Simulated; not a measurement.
## Polymorphs of SrGe₂Rh₂

Theory: DFT PBE, scalar-relativistic, plane waves, PAW. Settings: cutoff 420 eV, Γ-centred meshes no coarser than 0.19 Å⁻¹ for metals and 0.3 Å⁻¹ for insulators (2π included), Gaussian smearing.

These are static lattice energies at zero pressure. The comparison covers the computed candidates alone. For metals, differences of a few meV/atom aren't resolved. No run is spin-polarised.

```csv
#,started from,space group,atoms,V (Å³/atom),ΔE (meV/atom),gap on mesh (eV)
1,database cell,I4/mmm (No. 139),5,19.5,0,0.00
2,"sites of a reported YAl2Si2 cell, changed",P-3m1 (No. 164),5,21.6,239,0.00
3,"sites of a reported Yb2AlSi2 cell, changed",P4/mbm (No. 127),10,17.8,443,0.00
```

The lowest structure: Space group I4/mmm (No. 139), tetragonal, a = 4.223 Å, c = 10.910 Å. Around Sr lie 8 Ge at 3.32 Å and 8 Rh at 3.45 Å (next Ge at 4.01 Å); Ge has 4 Rh at 2.47 Å (next Ge at 2.89 Å); around Rh lie 4 Ge at 2.47 Å. Its energy against the elements is -0.78 eV/atom. The zero of energy is the lowest elemental structures computed at the same level; no fitted shifts are applied.

```
Sr Ge Rh
1.0
    -2.11165    2.11165    5.45486
     2.11165   -2.11165    5.45486
     2.11165    2.11165   -5.45486
Sr Ge Rh
1 2 2
Direct
  0.00000 0.00000 0.00000
  0.63253 0.63253 0.00000
  0.36747 0.36747 0.00000
  0.25000 0.75000 0.50000
  0.75000 0.25000 0.50000
```

The second: Space group P-3m1 (No. 164), trigonal, a = 4.120 Å, c = 7.346 Å. Sr is coordinated by 6 Ge at 3.23 Å and 6 Rh at 3.60 Å (next Sr at 4.12 Å); Ge has 4 Rh at 2.43–2.46 Å; around Rh lie 4 Ge at 2.43–2.46 Å.

(1) At what pressure would number 3, the only denser structure, take over if both were incompressible?

Results:

(1) ΔE/ΔV is 443 meV/atom over 19.46 − 17.80 Å³/atom, about 43 GPa. This crude estimate ignores compression.

Run times: 9 of the runs behind this needed 1.4 s to 7 min of wall time each (median 16 s), on 1 to 4 threads of Arm Neoverse V1 or Arm Neoverse V2 (where recorded). Launch command of the longest: `dft run input.yaml --threads 1 --pin off --max-ram 2560MiB --backend cpu --events-out ev --progress --plain --runs-dir out`. Some hosts were shared with other jobs. The program was a development build.
